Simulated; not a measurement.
**CdCl2 under changes of volume**

One of the cells (24.903 Å³/atom); the others are scaled copies at fixed shape and fractional positions:

```
Cd Cl
1.0
     1.92500    1.11140    5.82000
    -1.92500    1.11140    5.82000
     0.00000   -2.22280    5.82000
Cd Cl
1 2
Direct
  0.00000 0.00000 0.00000
  0.75000 0.75000 0.75000
  0.25000 0.25000 0.25000
```

* Program: an electronic-structure code
* Functional: PBEsol
* Potentials or basis: built-in PAW
* Cutoff: 420 eV (not typed: the program's choice for these potentials)
* k mesh: 8 × 8 × 8
* Occupations: fermi-dirac, width 0.05 eV
* Spin: no spin polarisation

```tsv
volume (Å³/atom)	energy over the lowest point (meV/atom)	pressure (GPa)	gap on the mesh (eV)	largest force (eV/Å)
23.409	4.66	2.0	3.49	0.078
23.907	0.51	0.7	3.42	0.066
24.405	0.00	-0.4	3.34	0.198
24.903	2.73	-1.4	3.27	0.319
25.401	8.32	-2.2	3.20	0.430
25.899	?	?	?	?
26.397	26.85	-3.7	3.07	0.625
```

Q: What does the run at 25.899 Å³/atom give?

A: Energy over the lowest point 16.46 meV/atom; pressure -3.0 GPa; gap on the mesh 3.13 eV; largest force 0.532 eV/Å.

Worked out: A Birch-Murnaghan fit of order 3 (a polynomial in V^(-2/3)) to the other rows has its minimum at 24.23 Å³/atom with B0 = V·E''(V) = 53 GPa and B' = 4.8 at fixed shape and positions, which overstates the stiffness. It gives 16.46 meV/atom at 25.899 Å³/atom, against the run's 16.46, and -dE/dV = -3.0 GPa, against -3.0. A straight line through the other rows of the gap, of slope -3.52 eV per unit of ln V, gives 3.13 eV, against the run's 3.13.

Energies are extrapolated to zero smearing.

Caveats: the cell's inner coordinates are idealised or old, which leaves forces on the atoms; the PAW data sets come from PBE, with cores solved anew for the run's functional, which leaves a small shift of forces and pressure.

A mesh can miss the band edges. Spin-orbit coupling on Cd is left out.

Cost: 7 timed runs behind this (PBEsol single point; inputs of 3 atoms) needed 3.7 to 6.5 s of wall time each (median 4.6 s), on one thread of Intel Xeon at 2.3 GHz. Launch command: `dft run input.yaml --threads 1 --pin off --max-ram 3584MiB --backend cpu --events-out ev --progress --plain --runs-dir out`. The hosts were shared with other jobs. The program was a development build.
